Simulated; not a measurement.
Runs of the program on LiO. It takes space group P4/mmm (No. 123, tetragonal). Conventional cell: a = 2.672 Å, b = 2.672 Å, c = 2.132 Å, α = 90.00°, β = 90.00°, γ = 90.00°. O (site symmetry 4/mmm) is surrounded by 2 O at 2.13 Å and 8 Li at 2.17 Å. Around Li (site symmetry 4/mmm) lie 2 Li at 2.13 Å and 8 O at 2.17 Å. The cell comes from a database or a generator and needn't be the stable form of this composition.

```tsv
task	level	k mesh	cutoff (eV)	smearing	basis error allowed	mesh quality	gap on the mesh (eV)	pressure (GPa)
single point	PBE	5 × 5 × 6	276	fermi-dirac 0.04 eV	0.002 eV/atom	coarse	none	(a)
elastic constants	PBEsol	7 × 7 × 9	314	gaussian 0.1 eV	0.001 eV/atom	coarse	none	-5.7
band structure	LDA	10 × 10 × 12	300	fermi-dirac 0.05 eV	0.001 eV/atom	not flagged	-	-10.9
band structure	PBEsol	10 × 10 × 12	300	fermi-dirac 0.05 eV	0.001 eV/atom	not flagged	-	-5.7
```

Alike in all rows: potentials or basis all-electron LAPW, scalar-relativistic; no spin polarisation; cell as given.

Task: Estimate the missing entries.

Result: (a) -0.5.

Caveats: some runs use coarse meshes; an odd number of electrons without spin polarisation forces a metal; a magnetic or distorted state may lie lower; the k mesh is thin for a metal, which can move the energy by tens of meV per atom (some runs); a metal's response needs a denser mesh (some runs); the cell is more than 3 GPa from zero pressure, which shifts response properties (some runs); the elastic tensor has a negative eigenvalue, so either the cell is unstable as it stands or the mesh is too thin (some runs).

A gap of «none» marks a metal or a gap under the smearing width.

The runs don't all hold the same shells in valence.

Wall times with 2 atoms in the input: PBE single point, 1.8 s; LDA band structure, 7.5 s; PBEsol band structure, 8 s; PBEsol elastic-constant run, 42 s. They ran on one thread of Arm Neoverse V1 or Arm Neoverse V2. Launch command: `dft run input.yaml --threads 1 --pin off --max-ram 3072MiB --backend cpu --events-out ev --progress --plain --runs-dir out`. Each time covers all that its run computed. The hosts were shared with other jobs. The program was a development build.
